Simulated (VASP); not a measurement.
TaSeS:

```xyz
3
Lattice="3.4333 0.0000 0.0000 -1.7167 2.9733 0.0000 0.0000 0.0000 6.3999" Properties=species:S:1:pos:R:3 pbc="T T T"
Ta    0.0000    0.0000    0.0678
Se    1.7167    0.9911    4.7610
S     0.0000    1.9822    1.5712
```

The cell comes from a database or a generator and needn't be the stable form of this composition.

| Quantity | Value |
| --- | --- |
| Program | VASP 6.6.1 |
| Task | single point |
| Functional | PBE |
| Potentials or basis | VASP PAW PBE potentials, release 64 (Ta_pv, Se, S) |
| Cutoff | 520 eV |
| k mesh | 9 × 9 × 4 |
| Occupations | fermi-dirac, width 0.05 eV |
| Spin | no spin polarisation |

On this cell: pressure -0.3 GPa; largest force 0.162 eV/Å; band gap on the k mesh none (metal or under the smearing width).

The same run follows on a disturbed copy (atoms moved at random, drawn with an rms of 0.05 Å):

```xyz
3
Lattice="3.4333 0.0000 0.0000 -1.7167 2.9733 0.0000 0.0000 0.0000 6.3999" Properties=species:S:1:pos:R:3 pbc="T T T"
Ta    0.0524    0.0470    0.0697
Se    1.6929    0.9934    4.7784
S    -0.0022    2.0084    1.5906
```

What changes?

The energy (extrapolated to zero smearing) moves by +7.6 meV/atom; pressure -0.1 GPa; largest force 0.663 eV/Å; band gap on the k mesh none (metal or under the smearing width).

Forces in eV/Å, atoms in the order of the input:
```
Ta  -0.460 -0.225  0.421
Se   0.307  0.198 -0.087
S    0.154  0.027 -0.334
```

Stress tensor (GPa, compression positive):
```
 0.12  0.28 -0.69
 0.28 -0.44 -0.70
-0.69 -0.70 -0.11
```

Caveats: this functional lacks dispersion, which binds the layers, so the pressure and a relaxed spacing across them are unreliable (some runs).

Run times: of two timed runs behind this (PBE single point; inputs of 3 atoms), the shorter took 53 s of wall time and the longer 2.2 min, on one MPI rank of Intel Xeon Platinum 8488C (Sapphire Rapids). Launch command: `mpirun -np 1 vasp_std > vasp.out`. The hosts were shared with other jobs, which can slow a run.
